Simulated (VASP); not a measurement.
## ScCuO2 in VASP: the effect of strain

The system is ScCuO2.

```
CELL_PARAMETERS angstrom
1.54344 0.89111 5.69633
-1.54344 0.89111 5.69633
0.00000 -1.78221 5.69633
ATOMIC_POSITIONS crystal
Cu 0.00000 0.00000 0.00000
Sc 0.50000 0.50000 0.50000
O 0.89480 0.89480 0.89480
O 0.10520 0.10520 0.10520
```

The cell isn't the ideal one: strain = -0.04.

Alike in all runs:

| Property | Result |
| --- | --- |
| Program | VASP 6.6.1 |
| Task | single point |
| Functional | PBE |
| Potentials or basis | VASP PAW PBE potentials, release 64 (Cu, Sc_sv, O) |
| Cutoff | 520 eV |
| k mesh | 7 × 7 × 7 |
| Occupations | fermi-dirac, width 0.05 eV |
| Spin | no spin polarisation |
| Strain kind | biaxial_xy |
| Further INCAR settings | ALGO = Normal; EDIFF = 1e-06; NBANDS = 25 |

```csv
strain,gap on the mesh (eV),pressure (GPa),largest force (eV/Å)
-0.04,2.20,16.7,0.21
-0.02,2.21,9.6,0.61
-0.01,2.22,6.6,0.78
0,2.22,3.8,0.93
0.01,2.22,1.3,1.07
0.02,?,?,?
0.04,2.19,-4.9,1.41
```

Problem. What does the run with strain 0.02 give?

Solution. gap on the mesh 2.21 eV; pressure -1.0 GPa; largest force 1.20 eV/Å.

Worked out: A parabola through the other rows of the gap on the mesh, of slope -0.718 eV per unit of strain there, gives 2.21 eV, against the run's 2.21. A parabola through the other rows of the pressure, of slope -217 GPa per unit of strain there, gives -1.1 GPa, against the run's -1.0. A parabola through the other rows of the largest force, of slope 11.9 eV/Å per unit of strain there, gives 1.20 eV/Å, against the run's 1.20.

Caveats: an odd mesh through Γ misses points on the zone boundary, where band edges often lie; forces of over 1 eV/Å show positions far from the minimum, so gaps and moduli don't describe the material at rest (some runs).

Timing: 7 timed runs behind this (PBE single point; inputs of 4 atoms) took 4.2 to 6.4 min of wall time each (median 4.8 min), on one MPI rank of AMD EPYC 7R43 (Zen 3). Launch command: `mpirun -np 1 vasp_std > vasp.out`. The hosts were shared with other jobs.
